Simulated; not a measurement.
## Could SrAlSi exist in this structure?

Plane-wave DFT with scalar-relativistic PAW potentials. The crystal relaxes under PBE to P-6m2 with a = 4.269 Å, c = 4.741 Å, 24.94 Å³/atom. No spin polarisation. Whether it is the stable form of this composition wasn't checked.

```xyz
3
Lattice="4.2689 0.0000 0.0000 -2.1345 3.6970 0.0000 0.0000 0.0000 4.7406" Properties=species:S:1:pos:R:3 pbc="T T T"
Sr    0.0000    0.0000    0.0000
Al    2.1345    1.2323    2.3703
Si    0.0000    2.4647    2.3703
```

Question: Test it against the elements, against displacements at the zone centre and against strain.

Answer:
- Energy over the elements: -0.397 eV/atom (PBE, standard states in the same functional, gases uncorrected)
- Optical modes at Γ: all 6 real, 108 to 422 cm⁻¹ (PBE, no gap at this level, so no LO-TO term)
- Least eigenvalue of the elastic tensor: 37 GPa (PBE, smearing 0.15 eV on a cell relaxed with it; where the run has no gap this value hangs on mesh and smearing)

It passes all three tests. So it is a local minimum against everything tried and bound against the elements. Modes at other wave vectors, other structures and decomposition into other compounds weren't tested here.

Timing: 6 timed runs behind this took 1.4 s to 7.6 min of wall time each (median 23 s), on one thread (processor not recorded). Among them: PBE cell relaxation (3 atoms), 42 s; PBE phonon run, 72 s; PBE elastic-constant run (3 atoms), 7.6 min. This isn't a like-for-like benchmark. The program was a development build.
